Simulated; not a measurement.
# InP (F-43m): band structure from a Python script

Does InP (F-43m) have a gap, and where are its band edges? Wanted for InP (F-43m): a band structure.

The COD entry's cell or inner coordinates are ideal or old and differ from later refinements, so a difference from it is no clean test against experiment.

All numbers are computed with an electronic-structure code through its Python package. Level of theory: DFT r2SCAN, plane waves, PAW.

**Measured values to compare with.**

A printed reference work, data compilation reports, for a bulk crystal of InP at 1.6 K: band gap 1.4236 eV (direct).

The results are compared with them further down.

### 1 Starting point

Symmetry: F-43m, No. 216, cubic system. Conventional cell: a = 5.861 Å, b = 5.861 Å, c = 5.861 Å, α = 90.00°, β = 90.00°, γ = 90.00°. In (site symmetry -43m) has 4 P at 2.54 Å as nearest neighbours. Around P (site symmetry -43m) lie 4 In at 2.54 Å.

No structure file is read: the coordinates are typed or built in the script.

### 2 The script

Input file run_bands.py:

```python
# -*- coding: utf-8 -*-
"""Band structure of InP."""

from collections import Counter
import json

import dft as az
import matplotlib.pyplot as plt
import numpy as np

inp = (
    az.Lattice.of((0.0, 2.9305, 2.9305), (2.9305, 0.0, 2.9305), (2.9305, 2.9305, 0.0))
    .atom("In", (0.0, 0.0, 0.0))
    .atom("P", (0.25, 0.25, 0.25))
)

# high-symmetry points in fractions of the reciprocal vectors
path = [
    ("K", (-0.375, 0.0, 0.375)),
    ("G", (0.0, 0.0, 0.0)),
    ("L", (0.0, 0.0, 0.5)),
    ("W", (-0.5, -0.25, 0.25)),
    ("X", (-0.5, -0.5, 0.0)),
]
model = (
    inp.calculation()
    .pseudopotentials("paw")
    .basis(19 * az.Ha)
    .functional("r2scan")
    .occupations(az.OccupationsMethod.FIXED)
    .scf(tolerance=1e-08)
    .kpoints(density=2.7)
    .band_structure([point for _, point in path], intervals=4)
    .scf(extra_bands=10)
    .potential()
)
res = model.run(events_out="events.ndjson")
rep = res.report
with open("events.ndjson") as stream:
    kinds = Counter(json.loads(line)["event"] for line in stream)
print("events:", {kind: kinds[kind] for kind in ("scf_iter", "scf_done", "notice", "finished")})

energy = rep["free_energy_ev"]
print("InP: {:.6f} eV = {:.6f} Ry = {:.6f} Ha".format(energy, energy / 13.605693, energy / 27.211386))
print("Fermi level {:.4f} eV, {} k-points, {} symmetry operations".format(rep["fermi_energy_ev"], rep["n_kpoints"], rep["n_symmetry_ops"]))

v = res.potential()
line = v.v_es_ev.mean(axis=(0, 1))
print("planar mean of the electrostatic potential along the third grid axis (eV):")
print(np.round(line[:: max(len(line) // 12, 1)], 3))

bands = res.band_structure()
fermi = bands.fermi_energy_ev
print(f"zero of the bands: {fermi:.3f} eV, the Fermi level found on the SCF mesh")
reciprocal = 2 * np.pi * np.linalg.inv(res.lattice.cell_ang).T
steps = np.linalg.norm(np.diff(bands.kpoints_frac @ reciprocal, axis=0), axis=1)
distance = np.concatenate([[0], np.cumsum(steps)])
fig, ax = plt.subplots(figsize=(5, 4))
for channel, colour in zip(bands.channels, ("C0", "C3")):
    ax.plot(distance, channel.eigenvalues_ev - fermi, colour, lw=1)
ax.set_xticks(distance[::4], [label for label, _ in path])
ax.set(ylim=(-6, 6), ylabel="E - E_F (eV)", xlim=(0, distance[-1]))
ax.grid(axis="x")
fig.savefig("bands.png", dpi=100)
first = bands.channels[0].eigenvalues_ev - fermi
near = np.argsort(np.abs(first.mean(axis=0)))[:4]
for band in sorted(near):
    print(f"band {band + 1}: {first[:, band].min():.3f} to {first[:, band].max():.3f} eV")
```

### 3 The input behind the calls

The engine receives this input:

```yaml
crystal:
  lattice:
    - [0.0, 2.9305, 2.9305]
    - [2.9305, 0.0, 2.9305]
    - [2.9305, 2.9305, 0.0]
  atoms:
    - { symbol: In, position: [0.0, 0.0, 0.0] }
    - { symbol: P, position: [0.25, 0.25, 0.25] }
basis:
  ecutwfc: 517.016338673772
kpoints:
  mp_grid:
    kspacing: 0.37037037037037035
  band_path:
    path:
      - [-0.375, 0.0, 0.375]
      - [0.0, 0.0, 0.0]
      - [0.0, 0.0, 0.5]
      - [-0.5, -0.25, 0.25]
      - [-0.5, -0.5, 0.0]
    npoints: 4
hamiltonian:
  xc: r2scan
  pseudopotentials:
    kind: paw
scf:
  n_extra_bands: 10
  convergence:
    dr2_threshold: 1.0e-08
  occupations:
    method: fixed
output:
  write_potential: true
```

### 4 Launch

Launch:

```sh
$ python run_bands.py
```

What it wrote:

```text
events: {'scf_iter': 7, 'scf_done': 1, 'notice': 2, 'finished': 1}
InP: -6371.723134 eV = -468.313017 Ry = -234.156508 Ha
Fermi level 6.8229 eV, 16 k-points, 24 symmetry operations
planar mean of the electrostatic potential along the third grid axis (eV):
[-0.524 -1.923 -3.117 -3.058 -1.549  0.751  3.621  6.697  8.836  9.693
  9.684  8.929  7.217  4.787  2.492  0.761]
zero of the bands: 6.823 eV, the Fermi level found on the SCF mesh
band 8: -3.417 to 0.000 eV
band 9: -3.003 to 0.000 eV
band 10: 1.163 to 4.572 eV
band 11: 2.535 to 5.518 eV
```

It took 6.1 s on 1 thread of Arm Neoverse V2, shared host; peak memory 0.49 GiB.

Lines on the test bed's own set-up are left out of the output.

A comment line of the script is reworded here; the code is as run.

### 5 The run's own record

The report of the run holds:

```tsv
item	value
SCF cycles in all	7
k-points solved	16
plane waves	1363
bands	19
valence electrons	18
free energy (eV)	-6371.72313
Fermi level (eV)	6.823
lowest empty less highest filled level on the mesh, by band count (eV)	1.163
```

### 6 The bands that the run computed

The run's results hold a band table, bands.tsv.

From bands.tsv, the levels nearest the gap at the path's corners, in eV from the valence-band top:

```
point  band 6  band 7  band 8  band 9  band 10  band 11  band 12  band 13
    K   -9.53   -5.73   -3.42   -2.01     2.63     4.74     7.99     8.02
    Γ  -12.00    0.00    0.00    0.00     1.16     4.42     4.42     4.42
    L  -10.20   -5.88   -1.01   -1.01     1.86     5.14     5.14     7.55
    W   -9.44   -5.72   -3.06   -3.00     4.57     4.79     6.03     6.57
    X   -9.52   -5.88   -2.41   -2.41     2.00     2.53     9.88    10.29
```

Highest filled and lowest empty level along the path:

```
distance (1/Å)  highest filled (eV)  lowest empty (eV)
          0.00                -2.01               2.63
          1.14                 0.00               1.16
          2.07                -1.01               1.86
          2.82                -3.00               4.57
          3.36                -2.41               2.00
```

### 7 Outcome

| quantity | value |
| --- | --- |
| free energy | -6371.7231 eV (-3185.8616 eV/atom) |
| gap on the path | 1.16 eV, direct |
| valence top / conduction bottom | at Γ / at Γ |

What this shows: The path gives a gap of 1.16 eV, direct (valence top at Γ, conduction bottom at Γ); points off the path could narrow it. Against the measured gap of InP, 1.4236 eV (direct; 1.6 K; a printed reference work, data compilation), the calculated 1.16 eV is off by -18.3 %. Semilocal functionals underestimate gaps, which is the main cause of such a shortfall; excitons and temperature, left out, lower measured gaps and so can't explain it. What to keep in mind:
- An absolute Fermi energy rests on an arbitrary zero of the periodic potential and has no direct meaning.
- Of the deposited cell: the entry's cell lengths or inner coordinates differ somewhat from later room-temperature determinations.
- Gaps and levels are Kohn-Sham values on a finite set of k-points, without spin-orbit coupling.
